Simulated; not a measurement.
**LiAg: a minimum-energy path by PAW and LAPW**

Aim: the energy along a path in LiAg (atom 1 (Li) and its images move by one cell vector a), by PAW and LAPW. All periodic images move together. Both runs start alike, so that frozen cores can be judged against all electrons.

Program: an electronic-structure code. Level of theory: DFT PBEsol, scalar-relativistic. These are calculated values, not measurements.

### Step 1. The structure to begin with

The cell holds 2 atoms (AgLi): a = 3.168 Å, b = 3.168 Å, c = 3.168 Å, α = 90.00°, β = 90.00°, γ = 90.00°.

As a file:

```xyz
2
Lattice="3.1680 0.0000 0.0000 0.0000 3.1680 0.0000 0.0000 0.0000 3.1680" Properties=species:S:1:pos:R:3 pbc="T T T"
Li    0.0000    0.0000    0.0000
Ag    1.5840    1.5840    1.5840
```

The cell comes from a crystallographic database entry that wasn't checked; take it as a given geometry, which may be far from equilibrium.

### Step 2. Frozen-core PAW

Contents of input.yaml:

```yaml
crystal:
  lattice:
    - [3.168, 0.0, 0.0]
    - [0.0, 3.168, 0.0]
    - [0.0, 0.0, 3.168]
  atoms:
    - { symbol: Li, position: [0.0, 0.0, 0.0] }
    - { symbol: Ag, position: [0.5, 0.5, 0.5] }
kpoints:
  mp_grid: { grid: [7, 7, 7] }
scf:
  occupations: { method: fermi_dirac, width: 0.05 }
hamiltonian:
  xc: pbesol
  pseudopotentials: { kind: paw }
output:
  forces: true
neb:
  images: 5
  f_tol: 0.05
  max_iterations: 40
  relax_end_points: true
  final_atoms:
    - { symbol: Li, position: [1.0, 0.0, 0.0] }
    - { symbol: Ag, position: [0.5, 0.5, 0.5] }
```

Command:

```bash
$ dft run input.yaml --threads 4 --pin off --max-ram 4096MiB --backend cpu --events-out ev --progress --plain --runs-dir out
```

### Step 5. LAPW, all electrons

input.yaml: that of step 2 with these lines changed.

```diff
@@ -14,3 +14,3 @@
   xc: pbesol
-  pseudopotentials: { kind: paw }
+  pseudopotentials: { kind: all_electron, lapw: { basis_error: 0.001 } }
 output:
```

(Steps that only read results are left out.)

Before running it: what results should come out? Wanted: PAW: barrier forwards; PAW: barrier backwards; PAW: second end relative to first; PAW: highest image; LAPW: barrier forwards; LAPW: barrier backwards; LAPW: second end relative to first; LAPW: highest image.

**Answer**, as computed:

| quantity | value |
| --- | --- |
| PAW: barrier forwards | 1.448 eV |
| PAW: barrier backwards | 1.448 eV |
| PAW: second end relative to first | 0.000 eV |
| PAW: highest image | 3 of 0 to 6, climbing |
| PAW: band iterations | 2 |
| LAPW: barrier forwards | 1.446 eV |
| LAPW: barrier backwards | 1.446 eV |
| LAPW: second end relative to first | 0.000 eV |
| LAPW: highest image | 3 of 0 to 6, climbing |
| LAPW: band iterations | 2 |

**Reading.** PAW: Along this path the system climbs 1.45 eV from the first end (56 kT at 300 K). The two ends lie within 1 meV of each other. One curvature at the top is negative and the next is not: a first-order saddle point. LAPW: The barrier from the first end is 1.45 eV, 56 times kT at 300 K. The highest points differ by 2 meV between the methods. Since every periodic image moves, this is not the barrier of a lone defect. The price, with the outputs that each input asks for: 9.5 min for LAPW against 68 s for PAW, about 8 to one.

Of two timed runs behind this (inputs of 2 atoms), the shorter took 68 s of wall time and the longer 9.5 min, on 4 threads of Arm Neoverse V1. The hosts were shared with other jobs. The program was a development build.
